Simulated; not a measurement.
# LaRuSi (LaSiRu-type): from the first guess to the electronic structure, part 2 of 3

Task: find the zero-pressure cell of LaRuSi (LaSiRu-type) and describe its electrons.

DFT r²SCAN, scalar-relativistic, plane waves, PAW (the target; the first runs use scalar-relativistic PBE). Earlier steps stand in the parts before.

### Step 3. First run at r²SCAN

input.yaml

```yaml
crystal:
  lattice:
    - [4.2577654659, 0.0, 0.0]
    - [0.0, 4.2577654659, 0.0]
    - [0.0, 0.0, 7.1587508302]
  atoms:
    - { symbol: La, position: [0.5, 0.0, 0.684047882] }
    - { symbol: La, position: [0.0, 0.5, 0.315952118] }
    - { symbol: Si, position: [0.5, 0.0, 0.1664946639] }
    - { symbol: Si, position: [0.0, 0.5, 0.8335053361] }
    - { symbol: Ru, position: [0.0, 0.0, 0.0] }
    - { symbol: Ru, position: [0.5, 0.5, 0.0] }
basis:
  ecutwfc: 500
  ecutrho_ratio: 4
kpoints:
  mp_grid: { grid: [8, 8, 4] }
hamiltonian:
  xc: r2scan
scf:
  occupations: { method: gaussian, width: 0.05 }
output:
  forces: true
  stress: true
  eigenvalues: true
relax:
  f_tol: 0.02
  max_steps: 40
  cell: { stress_tol: 0.2, fix: [volume] }
```

Started as:

```console
$ dft run input.yaml --threads 4 --pin off --max-ram 8192MiB --backend cpu --events-out ev --progress --plain --runs-dir out
```

Log:

```text
Warning: RAYON_NUM_THREADS=4 ignored (pool sized by the plan → 4); use --threads N
Engine: dft, aarch64-unknown-linux-gnu
Pseudopotentials: kind: paw
Pseudopotential: La, paw, valence charge 11, recommended cutoff 500 eV (meta_gga), La.paw
Pseudopotential: Si, paw, valence charge 4, recommended cutoff 500 eV (meta_gga), Si.paw
Pseudopotential: Ru, paw, valence charge 16, recommended cutoff 500 eV (meta_gga), Ru.paw
Functional definition: r2SCAN
  parameter k0 = 0.174
  parameter k1 = 0.065
  parameter a1 = 4.9479
  exchange = r2scan_x(k0 = k0, k1 = k1, a1 = a1)
  correlation = r2scan_c
Crystal: 6 atoms, lattice volume = 129.778 Å³
Basis set: ecut = 500 eV, 3267 PW (Γ), exchange–correlation on 128×128×216 points (64 copies of the dense FFT grid, shifted against one another)
Bands: 38, of which v1, the nominal top of the filled ones, is band 31 counted from 1 (30 counted from 0)
Symmetry: 16 space group operations
Space group: P4/nmm (ITA 129), of the structure as read, at distance tolerance 5.1e-5 Å
k-points: 45 of 256
Non-local potential: La, projectors of the file, l = 0: 3, l = 1: 2, l = 2: 2, l = 3: 3
Non-local potential: Si, projectors of the file, l = 0: 2, l = 1: 2, l = 2: 2
Non-local potential: Ru, projectors of the file, l = 0: 3, l = 1: 2, l = 2: 2, l = 3: 1
PAW form: soft (Blöchl's): semilocal exchange-correlation on the pseudo side does not see the compensation charge
PAW frozen core: La, regenerated for the run's functional (the file was generated under x = pbe(κ = 0.804, μ = 0.2195149727645171), c = pbe(β = 0.06672455060314922))
PAW frozen core: Si, regenerated for the run's functional (the file was generated under x = pbe(κ = 0.804, μ = 0.2195149727645171), c = pbe(β = 0.06672455060314922))
PAW frozen core: Ru, regenerated for the run's functional (the file was generated under x = pbe(κ = 0.804, μ = 0.2195149727645171), c = pbe(β = 0.06672455060314922))
PAW one-centre angular grid: La, 974 points (default); XC on 160 Gauss nodes
PAW one-centre angular grid: Si, 302 points (default); XC on 160 Gauss nodes
PAW one-centre angular grid: Ru, 590 points (default); XC on 160 Gauss nodes
Initial density: superposition of atomic densities (neutral atoms: chi_scale 0, normalization atom), corrected by the library's trained network
Initial wavefunctions: pseudopotential atomic-orbital guess
Functional: x = r2scan, c = r2scan; τ floored in thin density (d = 2e-4 eV/Å³)
SCF iter   1: F=—  HF=-25593.876834 eV  |F-HF|=—  |Δ(HF+E_count)|=         —  Δρ=9.67e-3  dr2=2.93e-1  dr2_τ=5.31e-2  ethr=1.77e-3  ⟨swp⟩=7.7  Hψ=7512  notcnv=0  defer=4
preconditioner: auto → Kerker (q_TF=auto, 2.412 Å⁻¹)  [metal: Δε(μ)=0.041 eV  Ē_g=8.814 eV  σ=0.050 eV  W_gap=0.43  n_scr=36 (ndim 8)  ℏωp=21.1 eV  f_vac=0.000  D(μ)=2.97/eV (n_scr^D=16)]
SCF iter   2: F=—  HF=-25593.981612 eV  |F-HF|=—  |Δ(HF+E_count)|=   1.05e-1  Δρ=5.20e-3  dr2=5.68e-2  dr2_τ=5.14e-3  ethr=4.72e-4  ⟨swp⟩=4.0  Hψ=3455  notcnv=0  defer=96
SCF iter   3: F=—  HF=-25593.976365 eV  |F-HF|=—  |Δ(HF+E_count)|=   5.25e-3  Δρ=1.99e-3  dr2=2.18e-2  dr2_τ=9.02e-4  ethr=9.17e-5  ⟨swp⟩=4.0  Hψ=2877  notcnv=0  defer=96
SCF iter   4: F=—  HF=-25593.974841 eV  |F-HF|=—  |Δ(HF+E_count)|=   1.52e-3  Δρ=6.66e-4  dr2=9.48e-4  dr2_τ=3.48e-5  ethr=3.51e-5  ⟨swp⟩=3.0  Hψ=2282  notcnv=0  defer=96
SCF iter   5: F=—  HF=-25593.974992 eV  |F-HF|=—  |Δ(HF+E_count)|=   1.50e-4  Δρ=3.53e-4  dr2=9.41e-4  dr2_τ=1.33e-5  ethr=1.53e-6  ⟨swp⟩=2.1  Hψ=2755  notcnv=0  defer=96
SCF iter   6: F=—  HF=-25593.974947 eV  |F-HF|=—  |Δ(HF+E_count)|=   4.45e-5  Δρ=9.25e-5  dr2=1.82e-5  dr2_τ=3.54e-7  ethr=1.52e-6  ⟨swp⟩=2.1  Hψ=2049  notcnv=0  defer=96
SCF iter   7: F=—  HF=-25593.974958 eV  |F-HF|=—  |Δ(HF+E_count)|=   1.09e-5  Δρ=3.78e-5  dr2=3.35e-6  dr2_τ=3.63e-8  ethr=2.94e-8  ⟨swp⟩=2.0  Hψ=2754  notcnv=0  defer=96
SCF iter   8: F=—  HF=-25593.974960 eV  |F-HF|=—  |Δ(HF+E_count)|=   2.46e-6  Δρ=1.18e-5  dr2=6.52e-7  dr2_τ=1.09e-8  ethr=5.40e-9  ⟨swp⟩=2.0  Hψ=2567  notcnv=0  defer=96
SCF iter   9: F=-25593.974961 eV  HF=-25593.974961 eV  |F-HF|=1.59e-8  |Δ(HF+E_count)|=   8.89e-8  Δρ=2.43e-6  dr2=9.86e-9  dr2_τ=2.01e-10  ethr=1.61e-10  ⟨swp⟩=13.8  Hψ=9311  notcnv=0
SCF 1 converged in 9 iterations: F = -25593.974961 eV  dr2 = 9.86e-9
relax step   1: F+E_penalty+E_count = -25593.97496058 eV  Δ(F+E_penalty+E_count) = +0.000e0 eV  max|allowed force component| = 3.275e-1 eV/Å  Δτ_max = 0.0000 Å  P = -1.293 GPa  Ω = 129.778 Å³  fix = [volume]  reactions: volume -1.293 GPa  (9 SCF iters, dr2 threshold 1.00e-7 eV, accepted)
Initial density: handed on by an earlier stage of this run
Initial wavefunctions: those handed on with the density
iter 1 solved again at ethr=2.07e-4 eV; its pass at ethr=3.10e-3 eV (dr2=1.28e-1 eV) is discarded
SCF iter   1: F=—  HF=-25593.938881 eV  |F-HF|=—  |Δ(HF+E_count)|=         —  Δρ=4.41e-3  dr2=1.25e-1  dr2_τ=1.78e-2  ethr=2.07e-4  ⟨swp⟩=1.6  Hψ=8863  notcnv=0
preconditioner: auto → Kerker (q_TF=auto, 2.412 Å⁻¹)  [metal: Δε(μ)=0.047 eV  Ē_g=8.822 eV  σ=0.050 eV  W_gap=0.48  n_scr=36 (ndim 8)  ℏωp=21.1 eV  f_vac=0.000  D(μ)=2.85/eV (n_scr^D=16)]
SCF iter   2: F=—  HF=-25593.980959 eV  |F-HF|=—  |Δ(HF+E_count)|=   4.21e-2  Δρ=2.10e-3  dr2=2.24e-2  dr2_τ=1.35e-3  ethr=2.02e-4  ⟨swp⟩=2.8  Hψ=2970  notcnv=0
SCF iter   3: F=—  HF=-25593.979950 eV  |F-HF|=—  |Δ(HF+E_count)|=   1.01e-3  Δρ=1.10e-3  dr2=1.35e-2  dr2_τ=2.87e-4  ethr=3.62e-5  ⟨swp⟩=2.1  Hψ=1898  notcnv=0
SCF iter   4: F=—  HF=-25593.978358 eV  |F-HF|=—  |Δ(HF+E_count)|=   1.59e-3  Δρ=4.12e-4  dr2=3.83e-4  dr2_τ=7.96e-6  ethr=2.18e-5  ⟨swp⟩=2.1  Hψ=2103  notcnv=0
SCF iter   5: F=—  HF=-25593.978395 eV  |F-HF|=—  |Δ(HF+E_count)|=   3.73e-5  Δρ=1.50e-4  dr2=2.25e-5  dr2_τ=4.11e-6  ethr=6.18e-7  ⟨swp⟩=2.0  Hψ=2735  notcnv=0
SCF iter   6: F=—  HF=-25593.978412 eV  |F-HF|=—  |Δ(HF+E_count)|=   1.70e-5  Δρ=4.06e-5  dr2=4.75e-6  dr2_τ=7.50e-8  ethr=3.63e-8  ⟨swp⟩=2.0  Hψ=2787  notcnv=0
SCF iter   7: F=-25593.978414 eV  HF=-25593.978414 eV  |F-HF|=3.63e-7  |Δ(HF+E_count)|=   2.24e-6  Δρ=1.35e-5  dr2=4.45e-7  dr2_τ=5.29e-9  ethr=9.68e-10  ⟨swp⟩=8.2  Hψ=9639  notcnv=0
SCF 2 converged in 7 iterations: F = -25593.978414 eV  dr2 = 4.45e-7
relax step   2: F+E_penalty+E_count = -25593.97841449 eV  Δ(F+E_penalty+E_count) = -3.454e-3 eV  max|allowed force component| = 2.702e-1 eV/Å  Δτ_max = 0.0444 Å  P = +0.490 GPa  Ω = 129.778 Å³  energy of the carried Pulay correction = -5.942e-18 eV  fix = [volume]  reactions: volume +0.490 GPa  (7 SCF iters, dr2 threshold 6.00e-7 eV, accepted)
Basis set: ecut = 500 eV, 3291 PW (Γ), exchange–correlation on 128×128×216 points (64 copies of the dense FFT grid, shifted against one another)
iter 1 solved again at ethr=6.57e-5 eV; its pass at ethr=3.10e-3 eV (dr2=4.08e-2 eV) is discarded
SCF iter   1: F=—  HF=-25593.975458 eV  |F-HF|=—  |Δ(HF+E_count)|=         —  Δρ=2.44e-3  dr2=3.98e-2  dr2_τ=6.05e-3  ethr=6.57e-5  ⟨swp⟩=1.7  Hψ=8812  notcnv=0  defer=2
preconditioner: auto → Kerker (q_TF=auto, 2.412 Å⁻¹)  [metal: Δε(μ)=0.031 eV  Ē_g=8.727 eV  σ=0.050 eV  W_gap=0.31  n_scr=36 (ndim 8)  ℏωp=21.1 eV  f_vac=0.000  D(μ)=3.02/eV (n_scr^D=16)]
SCF iter   2: F=—  HF=-25593.988027 eV  |F-HF|=—  |Δ(HF+E_count)|=   1.26e-2  Δρ=1.17e-3  dr2=7.61e-3  dr2_τ=3.62e-4  ethr=6.42e-5  ⟨swp⟩=2.3  Hψ=2820  notcnv=0
SCF iter   3: F=—  HF=-25593.987625 eV  |F-HF|=—  |Δ(HF+E_count)|=   4.02e-4  Δρ=6.23e-4  dr2=4.31e-3  dr2_τ=1.05e-4  ethr=1.23e-5  ⟨swp⟩=1.5  Hψ=1758  notcnv=0
SCF iter   4: F=—  HF=-25593.987160 eV  |F-HF|=—  |Δ(HF+E_count)|=   4.64e-4  Δρ=2.47e-4  dr2=1.42e-4  dr2_τ=2.48e-6  ethr=6.96e-6  ⟨swp⟩=2.0  Hψ=1951  notcnv=0
SCF iter   5: F=—  HF=-25593.987170 eV  |F-HF|=—  |Δ(HF+E_count)|=   1.00e-5  Δρ=1.02e-4  dr2=1.16e-5  dr2_τ=1.87e-6  ethr=2.29e-7  ⟨swp⟩=2.1  Hψ=2609  notcnv=0
SCF iter   6: F=—  HF=-25593.987177 eV  |F-HF|=—  |Δ(HF+E_count)|=   6.38e-6  Δρ=2.85e-5  dr2=2.17e-6  dr2_τ=3.44e-8  ethr=1.86e-8  ⟨swp⟩=2.1  Hψ=3015  notcnv=0
SCF iter   7: F=-25593.987178 eV  HF=-25593.987178 eV  |F-HF|=1.28e-7  |Δ(HF+E_count)|=   1.31e-6  Δρ=8.86e-6  dr2=1.47e-7  dr2_τ=3.57e-9  ethr=9.68e-10  ⟨swp⟩=10.3  Hψ=8796  notcnv=0
SCF 3 converged in 7 iterations: F = -25593.987178 eV  dr2 = 1.47e-7
relax step   3: F+E_penalty+E_count = -25593.98717813 eV  Δ(F+E_penalty+E_count) = -8.764e-3 eV  max|allowed force component| = 4.390e-2 eV/Å  Δτ_max = 0.0252 Å  P = -0.211 GPa  Ω = 129.778 Å³  fix = [volume]  reactions: volume -0.211 GPa  (7 SCF iters, dr2 threshold 6.00e-7 eV, accepted)
Basis set: ecut = 500 eV, 3299 PW (Γ), exchange–correlation on 128×128×216 points (64 copies of the dense FFT grid, shifted against one another)
iter 1 solved again at ethr=4.87e-7 eV; its pass at ethr=3.10e-3 eV (dr2=3.02e-4 eV) is discarded
SCF iter   1: F=—  HF=-25593.987375 eV  |F-HF|=—  |Δ(HF+E_count)|=         —  Δρ=2.64e-4  dr2=2.94e-4  dr2_τ=2.60e-4  ethr=4.87e-7  ⟨swp⟩=3.0  Hψ=9791  notcnv=0
preconditioner: auto → Kerker (q_TF=auto, 2.412 Å⁻¹)  [metal: Δε(μ)=0.049 eV  Ē_g=8.745 eV  σ=0.050 eV  W_gap=0.49  n_scr=36 (ndim 8)  ℏωp=21.1 eV  f_vac=0.000  D(μ)=2.83/eV (n_scr^D=16)]
SCF iter   2: F=—  HF=-25593.987680 eV  |F-HF|=—  |Δ(HF+E_count)|=   3.05e-4  Δρ=1.44e-4  dr2=9.26e-5  dr2_τ=1.43e-6  ethr=4.75e-7  ⟨swp⟩=2.0  Hψ=2624  notcnv=0
SCF iter   3: F=—  HF=-25593.987683 eV  |F-HF|=—  |Δ(HF+E_count)|=   2.79e-6  Δρ=7.17e-5  dr2=3.71e-5  dr2_τ=1.07e-6  ethr=1.49e-7  ⟨swp⟩=2.8  Hψ=2624  notcnv=0
SCF iter   4: F=—  HF=-25593.987682 eV  |F-HF|=—  |Δ(HF+E_count)|=   8.82e-7  Δρ=3.74e-5  dr2=3.00e-6  dr2_τ=1.56e-7  ethr=5.98e-8  ⟨swp⟩=2.2  Hψ=2179  notcnv=0
SCF iter   5: F=—  HF=-25593.987682 eV  |F-HF|=—  |Δ(HF+E_count)|=   6.69e-7  Δρ=2.11e-5  dr2=7.12e-7  dr2_τ=5.14e-8  ethr=4.84e-9  ⟨swp⟩=2.0  Hψ=2608  notcnv=0
SCF iter   6: F=-25593.987683 eV  HF=-25593.987683 eV  |F-HF|=2.82e-8  |Δ(HF+E_count)|=   3.70e-7  Δρ=4.71e-6  dr2=6.45e-8  dr2_τ=9.24e-10  ethr=1.94e-10  ⟨swp⟩=6.4  Hψ=8817  notcnv=0
SCF 4 converged in 6 iterations: F = -25593.987683 eV  dr2 = 6.45e-8
relax step   4: F+E_penalty+E_count = -25593.98768280 eV  Δ(F+E_penalty+E_count) = -5.047e-4 eV  max|allowed force component| = 1.638e-2 eV/Å  Δτ_max = 0.0042 Å  P = -0.136 GPa  Ω = 129.778 Å³  energy of the carried Pulay correction = -1.783e-17 eV  fix = [volume]  reactions: volume -0.136 GPa  (6 SCF iters, dr2 threshold 1.20e-7 eV, accepted)
Initial wavefunctions: pseudopotential atomic-orbital guess (no wavefunctions were taken with the density)
iter 1 solved again at ethr=1.28e-6 eV; its pass at ethr=3.10e-3 eV (dr2=7.92e-4 eV) is discarded
SCF iter   1: F=—  HF=-25593.987563 eV  |F-HF|=—  |Δ(HF+E_count)|=         —  Δρ=8.30e-5  dr2=2.33e-7  dr2_τ=1.44e-7  ethr=1.28e-6  ⟨swp⟩=3.0  Hψ=11476  notcnv=0
eigensolver tolerance schedule: the retry pair's looser diagonalisation over-reported the residual by 3400.43 of it (diagonalisation noise at an unbounded share of the residual, at the tolerance the schedule requests for it); recorded, not acted on — ethr = c·dr2/N_el stays at c = 1.0e-1
preconditioner: auto → Kerker (q_TF=auto, 2.412 Å⁻¹)  [metal: Δε(μ)=0.050 eV  Ē_g=8.746 eV  σ=0.050 eV  W_gap=0.49  n_scr=36 (ndim 8)  ℏωp=21.1 eV  f_vac=0.000  D(μ)=2.82/eV (n_scr^D=16)]
SCF iter   2: F=—  HF=-25593.987641 eV  |F-HF|=—  |Δ(HF+E_count)|=   7.82e-5  Δρ=4.20e-5  dr2=9.66e-8  dr2_τ=6.44e-7  ethr=3.75e-10  ⟨swp⟩=2.8  Hψ=3563  notcnv=0
SCF iter   3: F=—  HF=-25593.987679 eV  |F-HF|=—  |Δ(HF+E_count)|=   3.83e-5  Δρ=4.43e-6  dr2=2.46e-8  dr2_τ=5.19e-9  ethr=1.56e-10  ⟨swp⟩=2.0  Hψ=2754  notcnv=0
SCF iter   4: F=—  HF=-25593.987679 eV  |F-HF|=—  |Δ(HF+E_count)|=   1.74e-7  Δρ=2.45e-6  dr2=2.43e-8  dr2_τ=1.08e-9  ethr=3.97e-11  ⟨swp⟩=2.0  Hψ=2625  notcnv=0
SCF iter   5: F=—  HF=-25593.987679 eV  |F-HF|=—  |Δ(HF+E_count)|=   2.47e-8  Δρ=1.45e-6  dr2=5.39e-9  dr2_τ=2.34e-10  ethr=3.92e-11  ⟨swp⟩=2.2  Hψ=2253  notcnv=0
SCF iter   6: F=-25593.987679 eV  HF=-25593.987679 eV  |F-HF|=7.31e-10  |Δ(HF+E_count)|=   1.21e-8  Δρ=6.13e-7  dr2=6.30e-10  dr2_τ=3.00e-11  ethr=1.55e-12  ⟨swp⟩=6.7  Hψ=7821  notcnv=0
SCF 5 converged in 6 iterations: F = -25593.987679 eV  dr2 = 6.30e-10
relax step   5: F+E_penalty+E_count = -25593.98767942 eV  Δ(F+E_penalty+E_count) = +3.383e-6 eV  max|allowed force component| = 1.643e-2 eV/Å  Δτ_max = 0.0000 Å  P = -0.135 GPa  Ω = 129.778 Å³  fix = [volume]  reactions: volume -0.135 GPa  stress off target by 4.41e-2 GPa on what of the cell is left free  SCF on the basis re-selected at this cell (its energy is not comparable with the rows above)  (6 SCF iters)
basis re-selected at this cell: Δ(F+E_penalty+E_count) = +3.383e-6 eV, ΔP = +0.001 GPa vs the last step (what re-selecting the basis moved, of the pressure what is left beyond the Pulay correction that the steps carried, after the strain that the cell walked since its last selection, with what the two solves' SCF thresholds leave and, on support functions, any second-order correction that the steps lacked; it is no measure of the basis error at this ecutwfc). This SCF's stress stands 4.41e-2 GPa from its target on what of the cell is left free (relax.cell.stress_tol is 2.00e-1 GPa) and its largest allowed force component is 1.64e-2 eV/Å (relax.f_tol is 2.00e-2 eV/Å): within both
SCF converged after 6 iterations
Free energy (F): -25593.987679 eV
Harris-Foulkes:  -25593.987679 eV  (|F-HF|=7.31e-10)
Internal energy: -25593.984160 eV  (E = F + TS)
E sigma→0 (E₀):  -25593.985920 eV
Entropy (-TS):   -0.003520 eV (-0.587 meV/atom)
Fermi energy:    13.301504 eV
--- Per-component energies (eV) ---
  E_band       = -432.111767
  E_kinetic    = 1504.418291
  E_local      = -6452.251270  (includes V_loc(G=0)·N_el)
  E_nonlocal   = 924.167139
  E_hartree    = 2541.334373
  E_xc         = -739.812334
  E_vxc        = -960.468131  (∫ρ·V_xc dr)
  E_paw        = -18873.161802  (= ΣΔE_a)
  E_vpaw       = -589.225089  (= ΣTr[D̂ρ^β])
  E_aug_tail   = 0.000181  (compensation charges beyond the density's cutoff)
  E_vtau       = 58.576823  (kinetic-family band-sum trace: ∫τ·v_τ [+ j·A + Jᵃ·Aᵃ] dr)
  E_ewald      = -4498.040985
  E_core_change = -0.637752  (= ΣΔE_core)
  E_smearing   = -0.003520  (= −TS)
  E_closure    = 0.000000  (closes the sum)
  Σ components = -25593.987679   (vs F -25593.987679, Δ=0.00e0)
--- Forces (eV/Å), atoms counted from 1 ---
  atom   1  La     0.00000000     0.00000000    -0.00140860
  atom   2  La     0.00000000     0.00000000     0.00140860
  atom   3  Si     0.00000000     0.00000000    -0.01643402
  atom   4  Si     0.00000000     0.00000000     0.01643402
  atom   5  Ru     0.00000000     0.00000000     0.00000000
  atom   6  Ru     0.00000000     0.00000000     0.00000000
  max |Σ_I F_I| component: 0.00e0 eV/Å
--- Stress (GPa, compression-positive) ---
       -0.157198       0.000000       0.000000
        0.000000      -0.157198       0.000000
        0.000000       0.000000      -0.091088
  P = ⅓ Tr σ = -0.1352 GPa (-1.352 kbar)
--- Band table (eV; the first three rows and the last of 45) ---
  k-point 0: bands = ["-61.0396", "-61.0064", "-30.4559", "-30.4559", "-30.2646", "-30.2646", "-30.2114", "-30.1615", "-20.3317", "-20.2621", "-3.9390", "-3.6508", "-3.6508", "-3.5531", "-3.5004", "-3.5004", "3.6980", "4.8080", "8.4841", "9.2154", "9.2154", "9.3928", "9.4263", "10.7031", "11.0541", "11.0541", "12.7933", "12.7933", "12.8627", "13.1117", "13.6978", "14.0631", "14.3047", "14.5339", "15.3231", "15.3231", "15.4155", "15.5330"]
  k-point 1: bands = ["-61.0396", "-61.0064", "-30.4559", "-30.4559", "-30.2646", "-30.2646", "-30.2114", "-30.1615", "-20.3279", "-20.2658", "-3.9013", "-3.6581", "-3.6581", "-3.6026", "-3.4929", "-3.4929", "3.8163", "4.8236", "8.4057", "9.0433", "9.2179", "9.2179", "9.3938", "10.8105", "11.0358", "11.0358", "12.8462", "12.8658", "12.8658", "13.0223", "13.0773", "14.3179", "14.5339", "15.0273", "15.1846", "15.1846", "15.6103", "15.6103"]
  k-point 2: bands = ["-61.0396", "-61.0064", "-30.4558", "-30.4558", "-30.2646", "-30.2646", "-30.2114", "-30.1615", "-20.3237", "-20.2702", "-3.8449", "-3.6708", "-3.6647", "-3.6647", "-3.4859", "-3.4859", "3.9497", "4.8290", "8.3924", "8.6348", "9.2206", "9.2206", "9.3948", "10.9470", "11.0163", "11.0163", "12.5604", "12.8786", "12.9538", "12.9538", "12.9899", "14.5339", "14.6605", "14.9954", "14.9954", "15.5471", "15.7519", "15.7519"]
  k-point 44: bands = ["-61.0228", "-61.0228", "-30.4854", "-30.4854", "-30.2444", "-30.2444", "-30.1846", "-30.1846", "-20.2632", "-20.2632", "-3.9365", "-3.9365", "-3.7294", "-3.7294", "-3.6647", "-3.6647", "5.1700", "5.1700", "8.1201", "8.1201", "10.4678", "10.4678", "10.8161", "10.8161", "11.1157", "11.1157", "11.7932", "11.7932", "12.2707", "12.2707", "12.6617", "12.6617", "14.3568", "14.3568", "15.0502", "15.0502", "15.7666", "15.7666"]
--- Relaxed structure (4 steps of the walk, 4 accepted, 1 SCFs on fresh bases) ---
  F+E_penalty+E_count = -25593.98767942 eV   max|allowed force component| = 1.643e-2 eV/Å   (the final SCF, on the basis selected at the relaxed cell)
  cell:  # Å, volume = 129.7779 Å³
    - [4.247299040424478, 0.0, 0.0]
    - [0.0, 4.247299040424478, 0.0]
    - [0.0, 0.0, 7.194076268963506]
  atoms:
    - { symbol: La, position: [0.5, 7.50944282827183e-36, 0.6864273274858929] }
    - { symbol: La, position: [1.1779518161995024e-36, 0.5, 0.3135726725141073] }
    - { symbol: Si, position: [0.5, -3.4455090623835447e-36, 0.1623723132729855] }
    - { symbol: Si, position: [1.1779518161995026e-37, 0.5, 0.8376276867270145] }
    - { symbol: Ru, position: [-5.006295218847885e-37, -3.975587379673321e-36, -8.077403060594873e-20] }
    - { symbol: Ru, position: [0.5, 0.5, -8.077403060594873e-20] }
```

Wall time 43 s (4 threads of Arm Neoverse V2, shared host); peak memory 0.85 GiB.

Step by step:

```tsv
step	energy from step 1 (meV/atom)	largest force component (eV/Å)	pressure (GPa)	volume (Å³/atom)
1	0.0	0.327	-1.29	21.630
2	-0.6	0.270	0.49	21.630
3	-2.0	0.044	-0.21	21.630
4	-2.1	0.016	-0.14	21.630
5	-2.1	0.016	-0.14	21.630
```

Step 1 is the start. Step 5 repeats the geometry before it on a plane-wave basis chosen anew for the final cell, which leaves the energy as it was. The run keeps the 16 symmetry operations that it found, so it can't reach a distortion that breaks them.

In short: volume 21.630 Å³/atom, pressure -0.14 GPa, a metal on this mesh.

### Step 4. Next volume: 21.543 Å³/atom, shape and atoms relaxed

input.yaml

```yaml
crystal:
  lattice:
    - [4.2416284075, 0.0, 0.0]
    - [0.0, 4.2416284075, 0.0]
    - [0.0, 0.0, 7.1844713493]
  atoms:
    - { symbol: La, position: [0.5, 0.0, 0.6864273275] }
    - { symbol: La, position: [0.0, 0.5, 0.3135726725] }
    - { symbol: Si, position: [0.5, 0.0, 0.1623723133] }
    - { symbol: Si, position: [0.0, 0.5, 0.8376276867] }
    - { symbol: Ru, position: [0.0, 0.0, 0.0] }
    - { symbol: Ru, position: [0.5, 0.5, 0.0] }
basis:
  ecutwfc: 500
  ecutrho_ratio: 4
kpoints:
  mp_grid: { grid: [8, 8, 4] }
hamiltonian:
  xc: r2scan
scf:
  occupations: { method: gaussian, width: 0.05 }
output:
  forces: true
  stress: true
  eigenvalues: true
relax:
  f_tol: 0.01
  max_steps: 40
  cell: { stress_tol: 0.1, fix: [volume] }
```

Started as:

```console
$ dft run input.yaml --threads 4 --pin off --max-ram 8192MiB --backend cpu --events-out ev --progress --plain --runs-dir out
```

Log, shortened:

```text
Warning: RAYON_NUM_THREADS=4 ignored (pool sized by the plan → 4); use --threads N
[...]
[... 5 set-up lines as earlier in the session ...]
[...]
Crystal: 6 atoms, lattice volume = 129.259 Å³
[...]
    - [1.0097947387000357e-35, 4.242961620177267, 0.0]
    - [0.0, 0.0, 7.179957085780736]
  atoms:
    - { symbol: La, position: [0.5, -7.390207960343943e-39, 0.6857094117471617] }
    - { symbol: La, position: [5.912166368275188e-38, 0.5, 0.3142905882528382] }
    - { symbol: Si, position: [0.5, -7.390207960343943e-39, 0.1625582082930001] }
    - { symbol: Si, position: [5.912166368275188e-38, 0.5, 0.837441791707] }
    - { symbol: Ru, position: [-2.9560831841375926e-37, 3.6951039801719907e-38, 6.254929998908543e-35] }
    - { symbol: Ru, position: [0.5, 0.5, -4.467807142077531e-35] }
```

It took 34 s on 4 threads of Arm Neoverse V2, shared host; peak memory 0.85 GiB.

How the relaxation went:

```tsv
step	energy from step 1 (meV/atom)	largest force component (eV/Å)	pressure (GPa)	volume (Å³/atom)
1	0.0	0.041	0.36	21.543
2	0.0	0.063	0.00	21.543
3	0.0	0.004	0.19	21.543
4	0.0	0.004	0.19	21.543
```

Step 1 is the start. Step 2 was tried and not accepted. Step 4 repeats the geometry before it on a plane-wave basis chosen anew for the final cell, which leaves the energy as it was. The run keeps the 16 symmetry operations that it found, so it can't reach a distortion that breaks them.

In short: volume 21.543 Å³/atom, pressure 0.19 GPa, no gap.

(Part 2 of 3 ends here.)
